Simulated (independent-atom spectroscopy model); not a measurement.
Simulated ion backscattering from a thin film (Rutherford cross sections with L'Ecuyer screening, mean atomic weights, no energy loss or resonances); ideal resolution, and atoms about as light as the ion give no peak. Conditions: 2 MeV ⁴He ions, scattering angle 160°.

Problem. Which composition gives this spectrum?

```
energy (keV)  relative intensity
        1288                62.3
        1668               100.0
        1728                77.2
```

In this model the signal per atom, relative to the largest, is 0.134 for the peak at 1288, 0.647 for the peak at 1668, 1.00 for the peak at 1728.

A. Rb₂PdCl₄
B. RbPdCl₃
C. Rb₂PdCl₆
D. Rb₂Pd₂Cl₇

Solution. C. Assignments: 1288 Cl, 1668 Rb, 1728 Pd. Intensity over signal per atom gives Cl 62.3/0.134 ≈ 460, Rb 100.0/0.647 ≈ 150, Pd 77.2/1.00 ≈ 77, in the ratio 6 : 2 : 1.
